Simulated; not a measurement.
## How much do the gradients of GaAs with Zr replacing Ga depend on the method?

Cell: a supercell of GaAs (zinc blende type, F-43m) built from a COD entry, with the ions relaxed around the defect (PBE).

Space group F-43m (No. 216); a = 16.9611 Å.

```csv
site,Wyckoff,site symmetry,x,y,z
Zr,4a,-43m,0.0000,0.0000,0.0000
Ga2,48h,..m,0.1685,0.0015,0.1685
Ga5,16e,.3m,0.3338,0.8338,0.1662
Ga9,16e,.3m,0.6668,0.6668,0.3332
Ga15,24f,2.mm,0.5000,0.6663,0.5000
As28,16e,.3m,0.0876,0.9124,0.0876
As29,24g,2.mm,0.2500,0.9160,0.2500
As33,48h,..m,0.5833,0.7494,0.4167
As41,16e,.3m,0.4168,0.5832,0.4168
As54,4c,-43m,0.7500,0.2500,0.7500
```

One atom of each set is listed; the run and its k-mesh use a cell of 54 atoms with edges of 11.99, 11.99, 11.99 Å.

First run. Level of theory: DFT, PBE, plane waves and PAW, scalar-relativistic, 420 eV cutoff, Γ-centred 2×2×2 k-points, Fermi–Dirac smearing 0.01 eV, cell charge +1.

| site | V_zz (10²¹ V/m²) | η |
| --- | --- | --- |
| Zr | 0.00 | – |
| Ga2 | 2.56 | 0.16 |
| Ga5 | -0.57 | 0.00 |
| Ga9 | -0.24 | 0.00 |
| Ga15 | -0.25 | 0.75 |
| As28 | -12.59 | 0.00 |
| As29 | 0.90 | 0.70 |
| As33 | 0.76 | 0.71 |
| As41 | 0.21 | 0.00 |

Second run. The same atoms and settings, except that the functional is r2SCAN and the cutoff is 500 eV.

(1) What does the second run give?

Answers

(1) 

```csv
site,V_zz,η,change of V_zz
Zr,0.00,–,0.00
Ga2,2.64,0.18,+0.08
Ga5,-0.58,0.00,-0.01
Ga9,-0.24,0.00,0.00
Ga15,-0.27,0.77,-0.02
As28,-12.38,0.00,+0.21
As29,0.76,0.89,-0.14
As33,0.80,0.67,+0.04
As41,0.19,0.00,-0.02
```

The largest change of V_zz is on As28, from -12.59 to -12.38. In per cent, |V_zz| changes by +1 to +3 on Ga, -16 to +6 on As (all sites that start above 0.5). Where |V_zz| stays above 0.1, η moves most on As29, from 0.70 to 0.89. Other sites without a gradient aren't listed.

The defect repeats with the cell of 54 atoms, so it feels its images: sites between two images don't show the values beside a lone defect, and zeros or small values of η there can come from the images' arrangement. The relaxation keeps the site symmetry -43m of the start, so the impurity can't leave its site; a start off the site could end lower. A uniform background compensates the cell's charge. Without spin–orbit coupling (the program notes it for Zr) the gradients can shift by some per cent, and by up to a factor of two, as the program warns.
For the first run: With a gap of 0.7 eV on this mesh, small gradients can still move by 0.1 × 10²¹ V/m² or more as the k-mesh gets denser.

Timing: of two timed runs behind this (inputs of 54 atoms), the shorter needed 79 s of wall time and the longer 3 min, on 4 threads of Arm Neoverse V2 or Intel Xeon Platinum 8488C (Sapphire Rapids). Launch command: `dft run input.yaml --threads 4 --pin off --max-ram 8192MiB --backend cpu --events-out ev --progress --plain --runs-dir out`. The hosts were shared, so the times are rough. The program was a development build.
